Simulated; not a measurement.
# VO2: relaxation and properties, part 4 of 4

This session takes VO2 and sets out to find the equilibrium cell and see whether it has a gap, which orbitals make up the states near it and how charge is shared.

DFT PBE, scalar-relativistic, plane waves, PAW.

## (6) Electronic structure at the relaxed geometry

Input file input.yaml:

```yaml
crystal:
  lattice:
    - [4.5837936911, 0.0, 0.0]
    - [0.0, 4.5832365969, 0.0]
    - [0.0, 0.0, 2.8383716473]
  atoms:
    - { symbol: V, position: [0.0, 0.0, 0.5], spin: 0.92 }
    - { symbol: V, position: [0.5, 0.5, 0.0], spin: 0.92 }
    - { symbol: O, position: [0.3000396724, 0.2999427323, 0.5] }
    - { symbol: O, position: [0.6999603276, 0.7000572677, 0.5] }
    - { symbol: O, position: [0.1999603276, 0.7999427323, 0.0] }
    - { symbol: O, position: [0.8000396724, 0.2000572677, 0.0] }
basis:
  ecutwfc: 420
kpoints:
  mp_grid: { grid: [8, 8, 12] }
  band_path:
    path:
      - [[0.0, 0.0, 0.0], [0.0, 0.49996961, 0.0], [0.50003039, 0.49996961, 0.0], [0.0, 0.0, 0.0], [0.0, 0.0, 0.5], [0.0, 0.49996961, 0.5], [0.50003039, 0.49996961, 0.5], [0.0, 0.0, 0.5]]
      - [[0.0, 0.49996961, 0.0], [0.0, 0.49996961, 0.5]]
      - [[0.50003039, 0.49996961, 0.0], [0.50003039, 0.49996961, 0.5]]
    npoints: 14
hamiltonian:
  xc: pbe
scf:
  occupations: { method: gaussian, width: 0.1 }
  n_extra_bands: 15
output:
  forces: true
  stress: true
  eigenvalues: true
  populations: true
  dos: { projected: true, de: 0.02, nscf_kmesh: { grid: [12, 12, 18] } }
  bader: true
  write_density: true
  write_potential: true
  elf: true
  volumetric_format: npy
magnetization:
  spin_polarized: true
checkpoint:
  read: start.run
  write: ck
  compress: false
  write_wavefunctions: false
  write_every: 100000
```

Launch:

```sh
dft run input.yaml --threads 1 --pin off --max-ram 2560MiB --backend cpu --events-out ev --progress --plain --runs-dir out
```

Output:

```text
Warning: RAYON_NUM_THREADS=1 ignored (pool sized by the plan → 1); use --threads N
scf.n_extra_bands = 15 over 25 filled bands (N_el = 50.0): the run solves 40 bands
Engine: dft, aarch64-unknown-linux-gnu
Pseudopotentials: kind: paw
Pseudopotential: V, paw, valence charge 13, recommended cutoff 420 eV (normal), V.paw
Pseudopotential: O, paw, valence charge 6, recommended cutoff 420 eV (normal), O.paw
Functional definition: PBE
  parameter kappa = 0.804
  parameter beta = 0.06672455060314922
  exchange = pbe_x(kappa = kappa, mu = beta*pi^2/3)
  correlation = pbe_c(beta = beta)
Crystal: 6 atoms, lattice volume = 59.630 Å³
Basis set: ecut = 420 eV, 1145 PW (Γ), exchange–correlation on 64×64×40 points (8 copies of the dense FFT grid, shifted against one another)
Bands: 40, of which v1, the nominal top of the filled ones, is band 25 counted from 1 (24 counted from 0)
Symmetry: 8 space group operations
Space group: Pnnm (ITA 58), of the structure as read, at distance tolerance 3.9e-5 Å
Magnetic group: BNS 58.393 (UNI 491), of the structure as read, at distance tolerance 3.9e-5 Å
k-points: 175 of 768
Non-local potential: V, projectors of the file, l = 0: 3, l = 1: 2, l = 2: 3, l = 3: 1
Non-local potential: O, projectors of the file, l = 0: 2, l = 1: 2, l = 2: 1
PAW form: soft (Blöchl's): semilocal exchange-correlation on the pseudo side does not see the compensation charge
PAW one-centre angular grid: V, 590 points (default); XC on 64 Gauss nodes
PAW one-centre angular grid: O, 110 points (default); XC on 64 Gauss nodes
Initial density: read from a saved state, or passed on in memory by an earlier SCF of this step, an earlier step, the calling program or the single point that the run made first
Starting moments: Σ|m| = 1.84 μB on 2 of 6 sites; this step starts from the density that it was given
Initial wavefunctions: pseudopotential atomic-orbital guess
Functional: x = pbe(κ = 0.804, μ = 0.2195149727645171), c = pbe(β = 0.06672455060314922)
iter 1 solved again at ethr=7.15e-8 eV; its pass at ethr=3.10e-3 eV (dr2=3.58e-5 eV) is discarded
SCF iter   1: F=—  HF=-8098.759340 eV  |F-HF|=—  |Δ(HF+E_count)|=         —  Δρ=5.10e-7 (↑4.56e-7 ↓5.10e-7)  dr2=5.03e-10  dr2_m=1.28e-12  M=2.000 μB ∫|m|=2.431 μB  β_m=0.30  ethr=7.15e-8  ⟨swp⟩=3.1  Hψ=84042  notcnv=0
eigensolver tolerance schedule: the retry pair's looser diagonalisation over-reported the residual by 71117.55 of it (diagonalisation noise at an unbounded share of the residual, at the tolerance the schedule requests for it); recorded, not acted on — ethr = c·dr2/N_el stays at c = 1.0e-1
preconditioner: auto → Kerker (q_TF=auto, 2.649 Å⁻¹)  [metal: Δε(μ)=0.000 eV  Ē_g=14.092 eV  σ=0.100 eV  W_gap=0.00  n_scr=18 (ndim 8)  ℏωp=28.0 eV  f_vac=0.031  D(μ)=3.12/eV (n_scr^D=38)]
spin=Collinear: Kerker preconditioning applied to the charge; magnetization (m = ρ↑ − ρ↓) channel mixes plain (no charge-response kernel on spin).
SCF iter   2: F=-8098.759340 eV  HF=-8098.759340 eV  |F-HF|=2.18e-10  |Δ(HF+E_count)|=   4.13e-8  Δρ=3.38e-7 (↑3.38e-7 ↓3.15e-7)  dr2=2.30e-10  dr2_m=1.73e-13  M=2.000 μB ∫|m|=2.431 μB  ethr=1.01e-12  ⟨swp⟩=10.1  Hψ=72115  notcnv=0
SCF 1 converged in 2 iterations: F = -8098.759340 eV  dr2 = 2.30e-10
NSCF: frozen V_eff on 129 k-points
NSCF: frozen V_eff on 490 k-points
SCF converged after 2 iterations
Magnetization: 1.9997 μB (25.9998 up, 24.0002 down)
Absolute magnetization: 2.4314 μB (∫|ρ↑−ρ↓|, with the PAW one-centre terms)
Spin contamination: 0.0410 ħ² per cell (⟨S²⟩ above its minimum at these occupations)
Per-site moments (μB) at R_I (Å): [(0.8329495092830902, 0.792915259643779), (0.8329495092830904, 0.792915259643779), (-0.047363237525535784, 0.792915259643779), (-0.04736323752553576, 0.792915259643779), (-0.04736323752553586, 0.792915259643779), (-0.04736323752553586, 0.7929152596437791)]
Free energy (F): -8098.759340 eV
Harris-Foulkes:  -8098.759340 eV  (|F-HF|=2.18e-10)
Internal energy: -8098.743741 eV  (E = F + TS)
E sigma→0 (E₀):  -8098.751541 eV
Entropy (-TS):   -0.015598 eV (-2.600 meV/atom)
Fermi energy:    10.844240 eV
--- Per-component energies (eV) ---
  E_band       = -451.621779
  E_kinetic    = 1369.109330
  E_local      = -3589.265489  (includes V_loc(G=0)·N_el)
  E_nonlocal   = 91.921828
  E_hartree    = 1455.134113
  E_xc         = -555.167771
  E_vxc        = -706.232633  (∫ρ·V_xc dr)
  E_paw        = -2851.387291  (= ΣΔE_a)
  E_vpaw       = -527.433678  (= ΣTr[D̂ρ^β])
  E_aug_tail   = 0.010388  (compensation charges beyond the density's cutoff)
  E_ewald      = -4019.098851
  E_smearing   = -0.015598  (= −TS)
  E_closure    = -0.000000  (closes the sum)
  Σ components = -8098.759340   (vs F -8098.759340, Δ=0.00e0)
--- Forces (eV/Å), atoms counted from 1 ---
  atom   1  V     -0.00000000    -0.00000000     0.00000000
  atom   2  V      0.00000000     0.00000000     0.00000000
  atom   3  O     -0.00002469     0.00027066     0.00000000
  atom   4  O      0.00002469    -0.00027066     0.00000000
  atom   5  O      0.00002469     0.00027066     0.00000000
  atom   6  O     -0.00002469    -0.00027066     0.00000000
  max |Σ_I F_I| component: 0.00e0 eV/Å
--- Stress (GPa, compression-positive) ---
        0.010951       0.000000       0.000000
        0.000000       0.016425       0.000000
        0.000000       0.000000      -0.004995
  P = ⅓ Tr σ = 0.0075 GPa (0.075 kbar)
--- Band table (eV; the first three rows and the last of 350) ---
  k-point 0 ↑: bands = ["-55.2179", "-55.2095", "-29.0431", "-29.0430", "-28.9625", "-28.9606", "-28.9606", "-28.9437", "-9.1428", "-7.7188", "-7.2372", "-7.2371", "3.1062", "3.7154", "4.1275", "5.4982", "5.4983", "6.4494", "6.4504", "7.4512", "8.8001", "8.9227", "8.9230", "9.3161", "9.8249", "10.0570", "10.5102", "10.5103", "10.6199", "12.6227", "12.7356", "14.8807", "14.8808", "15.9770", "17.5723", "21.3150", "21.3165", "24.3346", "25.1852", "25.2160"]
  k-point 1 ↑: bands = ["-55.2155", "-55.2074", "-29.0383", "-29.0383", "-28.9856", "-28.9677", "-28.9587", "-28.9587", "-9.0698", "-7.6826", "-7.2593", "-7.2591", "3.2135", "3.7937", "4.2137", "5.3187", "5.3188", "6.6744", "6.6751", "7.1609", "8.3525", "8.6991", "8.6994", "9.3278", "10.1168", "10.1708", "10.5353", "10.6771", "10.6773", "12.6865", "12.7392", "14.7704", "14.7705", "15.8938", "17.8032", "21.6207", "21.6222", "24.3424", "25.1912", "25.3079"]
  k-point 2 ↑: bands = ["-55.2090", "-55.2016", "-29.0484", "-29.0328", "-29.0254", "-29.0254", "-28.9537", "-28.9537", "-8.8625", "-7.5885", "-7.3199", "-7.3197", "3.5157", "4.0085", "4.4697", "5.0547", "5.0551", "6.5014", "7.0600", "7.0605", "7.5296", "8.1876", "8.1880", "9.2973", "10.3553", "10.3930", "10.5557", "11.0215", "11.0217", "12.5412", "13.0176", "14.5502", "14.5503", "15.6181", "18.4457", "22.4076", "22.4088", "24.3737", "25.0678", "25.5688"]
  k-point 174 ↓: bands = ["-54.0716", "-54.0716", "-28.2522", "-28.2522", "-27.8765", "-27.8765", "-27.8272", "-27.8272", "-7.7294", "-7.7294", "-7.5037", "-7.5037", "4.4329", "4.4329", "4.4645", "4.4645", "5.6952", "5.6952", "6.1775", "6.1775", "7.9867", "7.9867", "8.5865", "8.5865", "11.8947", "11.8947", "12.3176", "12.3176", "12.6275", "12.6275", "14.8735", "14.8735", "15.0157", "15.0157", "21.6124", "21.6124", "23.4133", "23.4133", "25.0156", "25.0156"]
--- Löwdin populations: 6 sites ---
  site symbol       q [e]    m [muB]
     0      V     11.6432     1.1146
     1      V     11.6432     1.1146
     2      O      6.6382    -0.0614
     3      O      6.6382    -0.0614
     4      O      6.6382    -0.0614
     5      O      6.6382    -0.0614
  spilling = 0.003211 (of n_electrons = 50.000000)
--- Bader charges: 6 sites ---
  site symbol  charge [e]  shift [e]    m [muB]
     0      V      2.1091     0.0029     1.0163
     1      V      2.1092     0.0029     1.0163
     2      O     -1.0546     0.0014    -0.0082
     3      O     -1.0546     0.0014    -0.0082
     4      O     -1.0546     0.0014    -0.0082
     5      O     -1.0546     0.0014    -0.0082
  estimated error of the sums over rays = 4.7e-4 e
```

Wall time 2.9 min (1 thread of Arm Neoverse V1, shared host); peak memory 1.1 GiB.

start.run is the saved state of the run that this one goes on from.

Per atom:

| atom | moment in the atom's sphere (μB) | Löwdin electrons | Bader charge (e) | Bader volume (Å³) |
| --- | --- | --- | --- | --- |
| V1 | 0.83 | 11.64 | +2.11 | 7.0 |
| V2 | 0.83 | 11.64 | +2.11 | 7.0 |
| O3 | -0.05 | 6.64 | -1.05 | 11.4 |
| O4 | -0.05 | 6.64 | -1.05 | 11.4 |
| O5 | -0.05 | 6.64 | -1.05 | 11.4 |
| O6 | -0.05 | 6.64 | -1.05 | 11.4 |

The Löwdin counts miss 0.16 of the 50 electrons, which the atomic orbitals do not span, so they are no charges.


```tsv
point	band 24 dn	band 24 up	band 25 up	band 26 up	band 27 up	band 28 up	band 25 dn	band 26 dn
Γ	-1.52	-1.53	-1.02	-0.79	-0.33	-0.33	0.19	0.24
X	-2.26	-2.19	-0.33	-0.33	0.28	0.28	0.79	0.79
M	-2.75	-2.69	-0.99	-0.99	-0.32	-0.32	0.14	0.14
Γ	-1.52	-1.53	-1.02	-0.79	-0.33	-0.33	0.19	0.24
Z	-3.09	-3.13	0.39	0.39	0.56	0.56	1.37	1.37
R	-2.59	-2.49	-0.84	-0.84	0.54	0.54	0.33	0.33
A	-2.26	-2.24	0.07	0.07	0.44	0.44	1.05	1.05
Z	-3.09	-3.13	0.39	0.39	0.56	0.56	1.37	1.37
X	-2.26	-2.19	-0.33	-0.33	0.28	0.28	0.79	0.79
R	-2.59	-2.49	-0.84	-0.84	0.54	0.54	0.33	0.33
M	-2.75	-2.69	-0.99	-0.99	-0.32	-0.32	0.14	0.14
A	-2.26	-2.24	0.07	0.07	0.44	0.44	1.05	1.05
```

Counts of states by energy window (eV from the Fermi level), total and by projection:

```
from  to  total  V 3d  O 2p
  -7  -6   5.33  1.30  3.84
  -6  -5   4.24  1.09  3.03
  -5  -4   4.84  0.73  3.94
  -4  -3   4.89  0.74  4.04
  -3  -2   3.77  0.35  3.36
  -2  -1   0.38  0.02  0.35
  -1   0   1.99  1.68  0.28
   0   1   4.58  3.75  0.76
   1   2   4.46  3.57  0.80
   2   3   2.28  1.65  0.44
   3   4   3.40  2.25  0.85
   4   5   2.90  1.79  0.97
   5   6   0.40  0.24  0.15
```

Below -7 eV lie 25 or so more states.

Density in a lattice plane of the grid's cell (edges 4.58 and 4.58 Å, at 0.000 of the third edge), which holds V and O.

Values in e/Å³, 12 rows by 12 columns:
```
 0.33  1.02  2.41  2.06  0.69  0.17  0.05  0.04  0.07  0.10  0.14  0.17
 0.46  2.41  6.44  5.89  1.77  0.33  0.10  0.07  0.07  0.07  0.08  0.14
 0.38  2.07  5.90  5.28  1.70  0.42  0.20  0.15  0.13  0.10  0.07  0.10
 0.18  0.69  1.77  1.70  0.86  0.92  1.41  0.82  0.27  0.13  0.07  0.07
 0.07  0.17  0.33  0.42  0.92  4.90  8.84  4.96  0.82  0.15  0.07  0.04
 0.04  0.05  0.10  0.20  1.41  8.83 15.36  8.83  1.41  0.20  0.10  0.05
 0.07  0.04  0.07  0.15  0.82  4.96  8.84  4.90  0.92  0.42  0.33  0.17
 0.18  0.07  0.07  0.13  0.27  0.82  1.41  0.92  0.86  1.70  1.77  0.69
 0.38  0.10  0.07  0.10  0.13  0.15  0.20  0.42  1.70  5.28  5.90  2.07
 0.46  0.14  0.08  0.07  0.07  0.07  0.10  0.33  1.77  5.89  6.44  2.41
 0.33  0.17  0.14  0.10  0.07  0.04  0.05  0.17  0.69  2.06  2.41  1.02
 0.26  0.33  0.46  0.38  0.18  0.07  0.04  0.07  0.18  0.38  0.46  0.33
```
Columns run along the first of these edges and rows up along the second, over one cell in 12 and 12 even steps from the bottom left corner. Atoms in the plane (fractional): V at (0.50, 0.50), O at (0.20, 0.80), O at (0.80, 0.20).

ELF in the same plane.

Values, 12 rows by 12 columns:
```
0.31 0.71 0.79 0.82 0.75 0.38 0.04 0.02 0.04 0.08 0.12 0.11
0.59 0.79 0.45 0.59 0.82 0.53 0.09 0.04 0.03 0.03 0.04 0.12
0.60 0.82 0.58 0.67 0.81 0.35 0.08 0.06 0.07 0.05 0.03 0.08
0.36 0.75 0.82 0.81 0.43 0.22 0.38 0.26 0.09 0.06 0.03 0.04
0.08 0.39 0.53 0.35 0.22 0.64 0.75 0.69 0.26 0.06 0.04 0.02
0.02 0.04 0.09 0.08 0.38 0.75 0.69 0.75 0.38 0.08 0.09 0.04
0.08 0.02 0.04 0.06 0.26 0.69 0.75 0.64 0.22 0.35 0.53 0.39
0.36 0.04 0.03 0.06 0.09 0.26 0.38 0.22 0.43 0.81 0.82 0.75
0.60 0.08 0.03 0.05 0.07 0.06 0.08 0.35 0.81 0.67 0.58 0.82
0.59 0.12 0.04 0.03 0.03 0.04 0.09 0.53 0.82 0.59 0.45 0.79
0.31 0.11 0.12 0.08 0.04 0.02 0.04 0.38 0.75 0.82 0.79 0.71
0.13 0.31 0.59 0.60 0.36 0.08 0.02 0.08 0.36 0.60 0.59 0.31
```
Columns run along the first of these edges and rows up along the second, over one cell in 12 and 12 even steps from the bottom left corner. Atoms in the plane (fractional): V at (0.50, 0.50), O at (0.20, 0.80), O at (0.80, 0.20).

Both are smooth fields of the valence electrons: close to the nuclei they are not physical.

Spin density (up less down) in a lattice plane of the grid's cell (edges 4.58 and 4.58 Å, at 0.000 of the third edge), which holds V and O.

Values in e/Å³, 12 rows by 12 columns:
```
 0.01 -0.01 -0.02 -0.03 -0.01  0.00  0.00  0.00  0.00  0.00  0.00  0.01
 0.00 -0.02 -0.06 -0.09 -0.02  0.00  0.01  0.01  0.00  0.00  0.00  0.00
 0.00 -0.03 -0.09 -0.02  0.00  0.02  0.04  0.03  0.02  0.00  0.00  0.00
 0.00 -0.01 -0.02  0.00  0.02  0.05  0.19  0.16  0.06  0.02  0.00  0.00
 0.00  0.00  0.00  0.02  0.05  0.27  0.73  0.51  0.16  0.03  0.01  0.00
 0.00  0.00  0.01  0.04  0.19  0.73  1.31  0.73  0.19  0.04  0.01  0.00
 0.00  0.00  0.01  0.03  0.16  0.51  0.73  0.27  0.05  0.02  0.00  0.00
 0.00  0.00  0.00  0.02  0.06  0.16  0.19  0.05  0.02  0.00 -0.02 -0.01
 0.00  0.00  0.00  0.00  0.02  0.03  0.04  0.02  0.00 -0.02 -0.09 -0.03
 0.00  0.00  0.00  0.00  0.00  0.01  0.01  0.00 -0.02 -0.09 -0.06 -0.02
 0.01  0.01  0.00  0.00  0.00  0.00  0.00  0.00 -0.01 -0.03 -0.02 -0.01
 0.01  0.01  0.00  0.00  0.00  0.00  0.00  0.00  0.00  0.00  0.00  0.01
```
Columns run along the first of these edges and rows up along the second, over one cell in 12 and 12 even steps from the bottom left corner. Atoms in the plane (fractional): V at (0.50, 0.50), O at (0.20, 0.80), O at (0.80, 0.20).

Outside the cores ELF peaks at 0.83 in the shell around O, 0.6 Å from O.

## (7) What came out

This closing draws on all 4 parts. Changes of volume or cell count from the first structure of part 1.

| quantity | value |
| --- | --- |
| relaxed cell | a = 4.584 Å, b = 4.584 Å, c = 2.838 Å, α = 90.00°, β = 90.00°, γ = 90.00° |
| space group (0.01 Å) | P4_2/mnm (No. 136) |
| volume | 9.94 Å³/atom |
| formation energy (elements from runs with the same settings, not shown) | -2.34 eV/atom |
| total moment | 2.00 μB/cell |
| gap | none (metal) |
| states at the Fermi level | 2.99 per eV per cell |
| Bader charges | V +2.11, O -1.05 e |
| step 5, run with mp_grid.grid [3, 3, 4], eigensolver.kind davidson, lower_state_search standard (against step 4) | -0.4 meV/atom |

**Reading.** The relaxed volume is 3.2 % smaller than at the start. The shape changed too: the edges of the input's cell moved by +2.3, +1.2, -6.6 %. It comes out metallic. Of the projected weight within 0.25 eV of the Fermi level, the largest part is V 3d (82 %). Bader charges reach 2.1 e, so charge transfer in this metal is strong.
